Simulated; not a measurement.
SnSeS: what symmetry allows forces and stress to be

```
CELL_PARAMETERS angstrom
4.01413 0.00000 0.00000
-2.00706 3.47634 0.00000
0.00000 0.00000 6.41195
ATOMIC_POSITIONS crystal
Sn 0.33333 0.66667 0.97440
Se 0.00000 0.00000 0.77637
S 0.66667 0.33333 0.24923
```

Method: DFT PBEsol, scalar-relativistic, plane waves, PAW.

Plane waves to 420 eV, a k mesh through Γ of 9×9×4 on the computed 3-atom cell and Gaussian smearing (0.02 eV); no spin polarisation.

This distorted cell has space group P3m1, with 6 operations.

Without a calculation: in which directions can each atom feel a force?

A force must be left unchanged by every operation that keeps its atom in place, so it lies in the space that those operations leave fixed. Atoms that the group maps onto each other feel forces of one size.
```json
{"atom": "Sn1", "site symmetry": "3m.", "operations at the site": "6", "equivalent to atom": "1", "allowed force (Cartesian)": "along (0.00, 0.00, 1.00)"}
{"atom": "Se2", "site symmetry": "3m.", "operations at the site": "6", "equivalent to atom": "2", "allowed force (Cartesian)": "along (0.00, 0.00, 1.00)"}
{"atom": "S3", "site symmetry": "3m.", "operations at the site": "6", "equivalent to atom": "3", "allowed force (Cartesian)": "along (0.00, 0.00, 1.00)"}
```

That leaves 3 independent force components of 9, tied by 1 condition that the forces sum to zero, so 2 remain. A relaxation in this cell that keeps the symmetry moves the atoms in these directions alone.

And the stress tensor?

It must be invariant under the point group, which leaves 2 independent components: yz, xz, xy vanish; xx = yy.

Do the computed values obey this?

Yes. Forces (eV/Å):
```
Sn1  0.000  0.000  3.438
Se2  0.000  0.000 -1.461
S3   0.000  0.000 -1.977
```

Stress (GPa, compression positive, xx yy zz yz xz xy): -5.41 -5.41 -4.21 0.00 0.00 0.00. The program imposes the same operations on density, forces and stress, so this confirms the analysis and is no independent test of the calculation.

 The cell holds layers, and where no dispersion correction was added their binding is poorly described.

Run time: the PBEsol single point behind this (3 atoms in its input) took 18 s of wall time on one thread (processor not recorded). Launch command: `dft run input.yaml --threads 1 --pin off --max-ram 1331MiB --backend cpu --events-out ev --progress --plain --runs-dir out`. The program was a development build.
